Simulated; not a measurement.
BaSO4:

```xyz
6
Lattice="0.0000 3.6988 3.6988 3.6988 0.0000 3.6988 3.6988 3.6988 0.0000" Properties=species:S:1:pos:R:3 pbc="T T T"
Ba    3.6988    3.6988    3.6988
S     0.0000    0.0000    0.0000
O     6.5366    6.5366    6.5366
O     6.5366    4.5598    4.5598
O     4.5598    4.5598    6.5366
O     4.5598    6.5366    4.5598
```

The cell comes from a database or a generator and needn't be the stable form of this composition.

```yaml
Program: an electronic-structure code
Task: relaxation of cell and atoms
Functional: revPBE
Potentials_or_basis: built-in PAW
Cutoff: "420 eV (not typed: the program's choice for these potentials)"
k_mesh: 6 × 6 × 6
Occupations: fermi-dirac, width 0.05 eV
Spin: no spin polarisation
```

At the start: volume 16.87 Å³/atom.

Question: Where does the relaxation end?

Answer: It ends after 7 steps and the volume is 17.64 Å³/atom (+4.6 %); space group F-43m (No. 216, to 0.05 Å).

The path:
| step | energy change (eV) | largest force (eV/Å) | volume (Å³) |
| --- | --- | --- | --- |
| 1 | 0.0000 | 0.3123 | 101.21 |
| 2 | 0.0170 | 0.4581 | 108.95 |
| 3 | -0.0137 | 0.2302 | 105.37 |
| 4 | -0.0159 | 0.0133 | 105.30 |
| 5 | -0.0288 | 0.0103 | 105.30 |
| 6 | -0.0278 | 0.0001 | 105.84 |
| 7 | -0.0293 | 0.0002 | 105.84 |

Final structure:
```
Ba S O
1.0
     0.00000    3.75434    3.75434
     3.75434    0.00000    3.75434
     3.75434    3.75434    0.00000
Ba S O
1 1 4
Direct
  0.50000 0.50000 0.50000
  0.00000 0.00000 0.00000
  0.88464 0.88464 0.88464
  0.34609 0.88464 0.88464
  0.88464 0.88464 0.34609
  0.88464 0.34609 0.88464
```

Caveat: the plane-wave basis is chosen anew once the cell has moved, so the energies of steps on either side of that aren't comparable; the pressure holds a Pulay correction of +0.4 GPa for the finite cutoff; the PAW data sets come from PBE, with cores solved anew for the run's functional, which leaves a small shift of forces and pressure.

Timing: the revPBE cell relaxation behind this (6 atoms in its input) took 34 s on 2 threads of Arm Neoverse N1, with a peak memory of 0.36 GiB. Command: `dft run input.yaml --threads 2 --pin off --max-ram 5632MiB --backend cpu --events-out ev --progress --plain --runs-dir out`. The host was shared, so the time is rough. The program was a development build.
